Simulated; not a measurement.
# HgSe (P1): convergence with wavefunction cutoff

Aim: find how far wavefunction cutoff must go before the results for HgSe settle, at LDA. This setting moves, with any that are tied to it; all else stays.

Everything below comes from runs of the program. Logs are shortened: lines on timing, memory, paths and dates and some standing lists are left out, and cuts for length are marked.

### Step 1. The cell of the first run

The typed cell holds 2 atoms: a = 4.298 Å, b = 4.298 Å, c = 4.298 Å, α = 60.00°, β = 60.00°, γ = 60.00°.

The cell isn't the ideal one: atoms moved at random, drawn with an rms of 0.05 Å.

### Step 2. With wavefunction cutoff 200 eV

Input file input.yaml:

```yaml
crystal:
  lattice:
    - [0.0, 3.039, 3.039]
    - [3.039, 0.0, 3.039]
    - [3.039, 3.039, 0.0]
  atoms:
    - { symbol: Hg, position: [0.005278, -0.008252, 0.010927] }
    - { symbol: Se, position: [0.75446, 0.734836, 0.760528] }
hamiltonian:
  xc: lda
  pseudopotentials: { kind: paw }
kpoints:
  mp_grid: { grid: [6, 6, 6] }
scf:
  occupations: { method: gaussian, width: 0.1 }
output:
  forces: true
  stress: true
  eigenvalues: true
basis:
  ecutwfc: "200 eV"
```

Potentials or basis: built-in PAW.

Launch:

```sh
> dft run input.yaml --threads 2 --pin off --max-ram 5632MiB --backend cpu --events-out ev --progress --plain --runs-dir out
```

Wall time 6.1 s (2 threads of Intel Xeon at 2.50GHz (Skylake/Cascade Lake), shared host); peak memory 0.35 GiB.

What came out:

```yaml
Free_energy: -18892.6902 eV
Pressure: 1.0 GPa
Largest_force: 0.126 eV/Å
Band_gap_on_the_k_mesh: none (metal or under the smearing width)
```

### Step 3. With wavefunction cutoff 250 eV

input.yaml: that of step 2 with these lines changed.

```diff
@@ -20,2 +20,2 @@
 basis:
-  ecutwfc: "200 eV"
+  ecutwfc: "250 eV"
```

Potentials or basis: built-in PAW.

Launch:

```sh
> dft run input.yaml --threads 2 --pin off --max-ram 5632MiB --backend cpu --events-out ev --progress --plain --runs-dir out
```

Wall time 6.9 s (2 threads of Intel Xeon at 2.50GHz (Skylake/Cascade Lake), shared host); peak memory 0.38 GiB.

Results:

```yaml
Free_energy: -18904.1518 eV
Pressure: -0.3 GPa
Largest_force: 0.092 eV/Å
Band_gap_on_the_k_mesh: none (metal or under the smearing width)
```

### Step 4. With wavefunction cutoff 300 eV

input.yaml: that of step 3 with these lines changed.

```diff
@@ -20,2 +20,2 @@
 basis:
-  ecutwfc: "250 eV"
+  ecutwfc: "300 eV"
```

Launch:

```sh
> dft run input.yaml --threads 2 --pin off --max-ram 5632MiB --backend cpu --events-out ev --progress --plain --runs-dir out
```

Wall time 6.7 s (2 threads of Intel Xeon at 2.50GHz (Skylake/Cascade Lake), shared host); peak memory 0.39 GiB.

What came out:

| Item | Value |
| --- | --- |
| Free energy | -18905.8909 eV |
| Pressure | -0.1 GPa |
| Largest force | 0.112 eV/Å |
| Band gap on the k mesh | none (metal or under the smearing width) |

### Step 5. With wavefunction cutoff 350 eV

input.yaml: that of step 4 with these lines changed.

```diff
@@ -20,2 +20,2 @@
 basis:
-  ecutwfc: "300 eV"
+  ecutwfc: "350 eV"
```

Launch:

```sh
> dft run input.yaml --threads 2 --pin off --max-ram 5632MiB --backend cpu --events-out ev --progress --plain --runs-dir out
```

Wall time 8.6 s (2 threads of Intel Xeon at 2.50GHz (Skylake/Cascade Lake), shared host); peak memory 0.41 GiB.

What came out:

```yaml
Free_energy: -18906.0416 eV
Pressure: -0.3 GPa
Largest_force: 0.113 eV/Å
Band_gap_on_the_k_mesh: none (metal or under the smearing width)
```

### Step 6. With wavefunction cutoff 400 eV

input.yaml: that of step 5 with these lines changed.

```diff
@@ -20,2 +20,2 @@
 basis:
-  ecutwfc: "350 eV"
+  ecutwfc: "400 eV"
```

Potentials or basis: built-in PAW.

Launch:

```sh
> dft run input.yaml --threads 2 --pin off --max-ram 5632MiB --backend cpu --events-out ev --progress --plain --runs-dir out
```

Wall time 9.6 s (2 threads of Intel Xeon at 2.50GHz (Skylake/Cascade Lake), shared host); peak memory 0.44 GiB.

The run converged. Its results:

```yaml
Free_energy: -18906.0475 eV
Pressure: -0.3 GPa
Largest_force: 0.113 eV/Å
Band_gap_on_the_k_mesh: none (metal or under the smearing width)
```

### Step 7. With wavefunction cutoff 450 eV

input.yaml: that of step 6 with these lines changed.

```diff
@@ -20,2 +20,2 @@
 basis:
-  ecutwfc: "400 eV"
+  ecutwfc: "450 eV"
```

Launch:

```sh
> dft run input.yaml --threads 2 --pin off --max-ram 5632MiB --backend cpu --events-out ev --progress --plain --runs-dir out
```

Wall time 13 s (2 threads of Intel Xeon at 2.50GHz (Skylake/Cascade Lake), shared host); peak memory 0.45 GiB.

The run converged. Its results:

* Free energy: -18906.0493 eV
* Pressure: -0.3 GPa
* Largest force: 0.113 eV/Å
* Band gap on the k mesh: none (metal or under the smearing width)

### Step 8. With wavefunction cutoff 500 eV

input.yaml: that of step 7 with these lines changed.

```diff
@@ -20,2 +20,2 @@
 basis:
-  ecutwfc: "450 eV"
+  ecutwfc: "500 eV"
```

Launch:

```sh
> dft run input.yaml --threads 2 --pin off --max-ram 5632MiB --backend cpu --events-out ev --progress --plain --runs-dir out
```

It took 13 s on 2 threads of Intel Xeon at 2.50GHz (Skylake/Cascade Lake), shared host; peak memory 0.48 GiB.

The run converged. Its results:

```yaml
Free_energy: -18906.0505 eV
Pressure: -0.3 GPa
Largest_force: 0.113 eV/Å
Band_gap_on_the_k_mesh: none (metal or under the smearing width)
```

### Step 9. With wavefunction cutoff 600 eV

input.yaml: that of step 8 with these lines changed.

```diff
@@ -20,2 +20,2 @@
 basis:
-  ecutwfc: "500 eV"
+  ecutwfc: "600 eV"
```

Potentials or basis: built-in PAW.

Launch:

```sh
> dft run input.yaml --threads 2 --pin off --max-ram 5632MiB --backend cpu --events-out ev --progress --plain --runs-dir out
```

Wall time 15 s (2 threads of Intel Xeon at 2.50GHz (Skylake/Cascade Lake), shared host); peak memory 0.52 GiB.

Results (log left out):

| Quantity | Value |
| --- | --- |
| Free energy | -18906.0511 eV |
| Pressure | -0.3 GPa |
| Largest force | 0.113 eV/Å |
| Band gap on the k mesh | none (metal or under the smearing width) |

### Step 10. With wavefunction cutoff 800 eV

input.yaml: that of step 9 with these lines changed.

```diff
@@ -20,2 +20,2 @@
 basis:
-  ecutwfc: "600 eV"
+  ecutwfc: "800 eV"
```

Potentials or basis: built-in PAW.

Launch:

```sh
> dft run input.yaml --threads 2 --pin off --max-ram 5632MiB --backend cpu --events-out ev --progress --plain --runs-dir out
```

Standard output:

```text
Warning: RAYON_NUM_THREADS=2 ignored (pool sized by the plan → 2); use --threads N
Engine: dft, x86_64-unknown-linux-gnu
Pseudopotentials: kind: paw
Pseudopotential: Hg, paw, valence charge 20, recommended cutoff 420 eV (normal), Hg.paw
Pseudopotential: Se, paw, valence charge 16, recommended cutoff 420 eV (normal), Se.paw
Functional definition: SPW92
  exchange = slater_x
  correlation = pw_c
Crystal: 2 atoms, lattice volume = 56.133 Å³
Basis set: ecut = 800 eV, 2891 PW (Γ)
Bands: 22, of which v1, the nominal top of the filled ones, is band 18 counted from 1 (17 counted from 0)
Symmetry: 1 space group operations
Space group: P1 (ITA 1), of the structure as read, at distance tolerance 3.8e-5 Å
k-points: 112 of 216 (time reversal used)
Non-local potential: Hg, projectors of the file, l = 0: 3, l = 1: 2, l = 2: 2, l = 3: 1
Non-local potential: Se, projectors of the file, l = 0: 2, l = 1: 2, l = 2: 3, l = 3: 1
PAW form: soft (Blöchl's): semilocal exchange-correlation on the pseudo side does not see the compensation charge
PAW frozen core: Hg, regenerated for the run's functional, and the local potential with it (the file was generated under x = pbe(κ = 0.804, μ = 0.2195149727645171), c = pbe(β = 0.06672455060314922))
PAW frozen core: Se, regenerated for the run's functional, and the local potential with it (the file was generated under x = pbe(κ = 0.804, μ = 0.2195149727645171), c = pbe(β = 0.06672455060314922))
PAW one-centre angular grid: Hg, 590 points (default); XC on 64 Gauss nodes
PAW one-centre angular grid: Se, 590 points (default); XC on 64 Gauss nodes
Initial density: superposition of atomic densities (neutral atoms: chi_scale 0, normalization atom), corrected by the library's trained network
Initial wavefunctions: pseudopotential atomic-orbital guess
Functional: x = slater, c = lda
SCF iter   1: F=—  HF=-18906.053849 eV  |F-HF|=—  |Δ(HF+E_count)|=         —  Δρ=4.86e-3  dr2=1.10e-2  ethr=1.77e-3  ⟨swp⟩=5.6  Hψ=10551  notcnv=0
preconditioner: auto → none  [insulator: Δε(μ)=0.653 eV  Ē_g=11.172 eV  σ=0.100 eV  W_gap=0.65  n_scr=14 (ndim 8)  ℏωp=21.0 eV  f_vac=0.193  D(μ)=0.14/eV (n_scr^D=0)  ε∞_Penn≈4.5]
SCF iter   2: F=—  HF=-18906.051533 eV  |F-HF|=—  |Δ(HF+E_count)|=   2.32e-3  Δρ=2.24e-3  dr2=1.09e-3  ethr=3.06e-5  ⟨swp⟩=2.6  Hψ=5159  notcnv=0
SCF iter   3: F=—  HF=-18906.051403 eV  |F-HF|=—  |Δ(HF+E_count)|=   1.30e-4  Δρ=8.09e-4  dr2=1.62e-4  ethr=3.04e-6  ⟨swp⟩=1.1  Hψ=2646  notcnv=0
SCF iter   4: F=—  HF=-18906.051384 eV  |F-HF|=—  |Δ(HF+E_count)|=   1.86e-5  Δρ=3.96e-5  dr2=9.48e-7  ethr=4.51e-7  ⟨swp⟩=1.1  Hψ=2523  notcnv=0
SCF iter   5: F=—  HF=-18906.051379 eV  |F-HF|=—  |Δ(HF+E_count)|=   4.94e-6  Δρ=1.98e-5  dr2=2.55e-7  ethr=2.63e-9  ⟨swp⟩=2.1  Hψ=4346  notcnv=0
SCF iter   6: F=-18906.051379 eV  HF=-18906.051379 eV  |F-HF|=2.39e-9  |Δ(HF+E_count)|=   6.17e-8  Δρ=6.26e-6  dr2=1.12e-8  ethr=2.78e-10  ⟨swp⟩=5.0  Hψ=9544  notcnv=0
SCF 1 converged in 6 iterations: F = -18906.051379 eV  dr2 = 1.12e-8
SCF converged after 6 iterations
Free energy (F): -18906.051379 eV
Harris-Foulkes:  -18906.051379 eV  (|F-HF|=2.39e-9)
Internal energy: -18906.050665 eV  (E = F + TS)
E sigma→0 (E₀):  -18906.051022 eV
Entropy (-TS):   -0.000714 eV (-0.357 meV/atom)
Fermi energy:    8.599528 eV
--- Per-component energies (eV) ---
  E_band       = -884.695541
  E_kinetic    = 722.805761
  E_local      = -5791.786509  (includes V_loc(G=0)·N_el)
  E_nonlocal   = -507.963986
  E_hartree    = 2642.970212
  E_xc         = -322.065592
  E_vxc        = -359.886072  (∫ρ·V_xc dr)
  E_paw        = -11482.217881  (= ΣΔE_a)
  E_vpaw       = -233.806108  (= ΣTr[D̂ρ^β])
  E_aug_tail   = 0.000031  (compensation charges beyond the density's cutoff)
  E_ewald      = -4170.586156
  E_core_change = 2.793455  (= ΣΔE_core)
  E_smearing   = -0.000714  (= −TS)
  E_closure    = 0.000000  (closes the sum)
  Σ components = -18906.051379   (vs F -18906.051379, Δ=0.00e0)
--- Forces (eV/Å), atoms counted from 1 ---
  atom   1  Hg    -0.07736764    -0.00494480    -0.08190814
  atom   2  Se     0.07736500     0.00494473     0.08190545
  max |Σ_I F_I| component: 2.70e-6 eV/Å
--- Stress (GPa, compression-positive) ---
       -0.349395      -0.347541      -0.025721
       -0.347541      -0.336709      -0.328277
       -0.025721      -0.328277      -0.350931
  P = ⅓ Tr σ = -0.3457 GPa (-3.457 kbar)
--- Band table (eV; the first three rows and the last of 112) ---
  k-point 0: bands = ["-106.1116", "-54.4282", "-54.4232", "-54.4173", "-39.1555", "-39.1540", "-39.1479", "-39.1452", "-39.1447", "-4.9821", "1.3443", "1.3743", "1.4183", "2.1307", "2.1315", "7.4105", "8.5651", "8.5701", "8.5719", "13.9428", "13.9599", "13.9785"]
  k-point 1: bands = ["-106.1116", "-54.4283", "-54.4233", "-54.4173", "-39.1555", "-39.1540", "-39.1479", "-39.1452", "-39.1447", "-4.8657", "1.3979", "1.4260", "1.4683", "2.1265", "2.1297", "6.1607", "8.2806", "8.3114", "9.2779", "13.5133", "14.2785", "14.3531"]
  k-point 2: bands = ["-106.1116", "-54.4283", "-54.4235", "-54.4174", "-39.1556", "-39.1541", "-39.1479", "-39.1452", "-39.1447", "-4.6217", "1.5023", "1.5346", "1.7548", "2.1434", "2.1559", "4.3026", "7.7710", "7.8457", "9.5485", "14.3711", "14.6238", "14.7842"]
  k-point 111: bands = ["-106.1116", "-54.4283", "-54.4233", "-54.4177", "-39.1555", "-39.1540", "-39.1479", "-39.1453", "-39.1447", "-4.5063", "1.5118", "1.5231", "2.1790", "2.1883", "2.4722", "3.0355", "7.5915", "7.6371", "9.4533", "14.6563", "14.7482", "15.3109"]
```

It took 21 s on 2 threads of Intel Xeon at 2.50GHz (Skylake/Cascade Lake), shared host; peak memory 0.56 GiB.

Results:

| Quantity | Value |
| --- | --- |
| Free energy | -18906.0514 eV |
| Pressure | -0.3 GPa |
| Largest force | 0.113 eV/Å |
| Band gap on the k mesh | none (metal or under the smearing width) |

### Step 11. Result

```tsv
wavefunction cutoff	energy less the tightest run, at zero smearing (meV/atom)	pressure (GPa)	largest force (eV/Å)	SCF cycles	CPU time (s)	peak memory (GiB)
200 eV	6680.58	0.99	0.126	8	10	0.35
250 eV	949.81	-0.33	0.092	7	11	0.38
300 eV	80.26	-0.13	0.112	6	11	0.39
350 eV	4.87	-0.33	0.113	6	13	0.41
400 eV	1.96	-0.34	0.113	6	14	0.44
450 eV	1.04	-0.34	0.113	6	20	0.45
500 eV	0.46	-0.34	0.113	6	22	0.48
600 eV	0.15	-0.35	0.113	6	26	0.52
800 eV	0.00	-0.35	0.113	6	40	0.56
```

Against the tightest run, the energy stays within 1 meV/atom from 500 eV on; the pressure stays within 0.1 GPa from 350 eV on; the largest force stays within 0.005 eV/Å from 300 eV on. The tightest run that finished is the yardstick and may itself not be fully converged.

Caveats: the PAW data sets come from PBE, with cores solved anew for the run's functional, which leaves a small shift of forces and pressure.
